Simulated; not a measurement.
SnP3 (started from an entry of an open crystallographic database), relaxed with r2SCAN. Space group R-3m (No. 166), trigonal; a = 7.391 Å, c = 10.729 Å in the conventional setting, 21.15 Å³ an atom. Around Sn lie 6 P at 2.68–2.96 Å; around P lie 2 P at 2.23 Å and 2 Sn at 2.68–2.96 Å.

```yaml
crystal:
  lattice:
    - [3.69534, 2.13350, 3.57625]
    - [-3.69534, 2.13350, 3.57625]
    - [0.00000, -4.26701, 3.57625]
  atoms:
    - { symbol: Sn, position: [0.25481, 0.25481, 0.25481] }
    - { symbol: Sn, position: [0.74519, 0.74519, 0.74519] }
    - { symbol: P, position: [0.79768, 0.25844, 0.79768] }
    - { symbol: P, position: [0.79768, 0.79768, 0.25844] }
    - { symbol: P, position: [0.25844, 0.79768, 0.79768] }
    - { symbol: P, position: [0.20232, 0.74156, 0.20232] }
    - { symbol: P, position: [0.74156, 0.20232, 0.20232] }
    - { symbol: P, position: [0.20232, 0.20232, 0.74156] }
```

The questions ask for values computed with a plane-wave code on this geometry. Non-magnetic throughout; all numbers are computed.

Given (6×6×6 mesh): With PBE the bands overlap by 2.29 eV (counted from 1, band 29 peaks at H₂ and band 30 bottoms out at Γ): no gap.

Question: How does the gap change from PBE to PBE+SOC (6×6×6)?

Answer: With PBE+SOC the bands overlap by 2.20 eV (counted from 1, band 58 peaks at H₂ and band 59 bottoms out at Γ): no gap.

Question: Estimate the gap with r2SCAN on 6×6×6.

Answer: r2SCAN gives no gap: the lowest nominally empty band dips 2.61 eV below the top of the last filled one (its bottom at Γ, the top at H₂), so the cell is a metal or semimetal at this level.

Question: What do these levels agree on?

Answer: No level opens a gap, but no hybrid is among them, and semilocal functionals can close a real gap.

Only the levels marked +SOC include spin-orbit coupling.

Timing: 5 timed runs behind this (inputs of 8 atoms) took 8.5 to 26 s of wall time each (median 13 s), on 2 threads of AMD EPYC 7R13 (Zen 3), plus one NVIDIA H100 GPU for one of the runs. Of these: PBE band structure, 8.5 s on 2 threads; r2SCAN single point, 12 s on 2 threads; PBE relaxation, 13 s on 2 threads; r2SCAN relaxation, 26 s on 2 threads. The times give a sense of scale, and aren't a controlled comparison. The hosts were shared, and the program was a development build.
